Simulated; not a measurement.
Write the native input for the program that does the following.

- Task: single point
- Functional: PBE
- Potentials or basis: all-electron LAPW, scalar-relativistic
- Cutoff: 266 eV (chosen from the basis error)
- Basis error allowed: 0.001 eV/atom
- k mesh: 8 × 8 × 5
- Occupations: fermi-dirac, width 0.05 eV
- Spin: no spin polarisation

Crystal: HfS2.

```
Hf S
1.0
     3.63966    0.00000    0.00000
    -1.81983    3.15204    0.00000
     0.00000    0.00000    6.05556
Hf S
1 2
Direct
  0.99920 0.97422 0.00743
  0.33068 0.64862 0.23809
  0.65334 0.32435 0.75579
```

The cell is a database's computed one.

The cell isn't the ideal one: atoms moved at random, drawn with an rms of 0.05 Å.

One way to write it, as run:

input.yaml

```yaml
crystal:
  lattice:
    - [3.63966418, 0.0, 0.0]
    - [-1.81983209, 3.1520416411, 0.0]
    - [0.0, 0.0, 6.05556247]
  atoms:
    - { symbol: Hf, position: [-0.000801, -0.025778, 0.007428] }
    - { symbol: S, position: [0.33068, 0.648616, 0.238087] }
    - { symbol: S, position: [0.653342, 0.324354, 0.755794] }
kpoints:
  mp_grid: { grid: [8, 8, 5] }
scf:
  occupations: { method: fermi_dirac, width: 0.05 }
hamiltonian:
  xc: pbe
  pseudopotentials: { kind: all_electron, lapw: { basis_error: 0.001 } }
output:
  forces: true
  stress: true
  eigenvalues: true
  populations: true
```

Potentials or basis: all-electron LAPW, scalar-relativistic.

Launch:

```bash
$ dft run input.yaml --threads 2 --pin off --max-ram 6144MiB --backend cpu --events-out ev --progress --plain --runs-dir out
```

Results of the run:

The pressure is 0.4 GPa and the largest force is 0.948 eV/Å. The band gap on the k mesh is 1.13 eV, indirect (least direct gap 1.93 eV). The loewdin charges are Hf +0.79; S -0.31, -0.34 e.

Caveat: spin-orbit coupling is left out, which moves the levels of the heavy elements; an odd mesh through Γ misses points on the zone boundary, where band edges often lie.

It took 110 s on 2 threads of Arm Neoverse V1, on a shared host, peak memory 0.82 GiB.
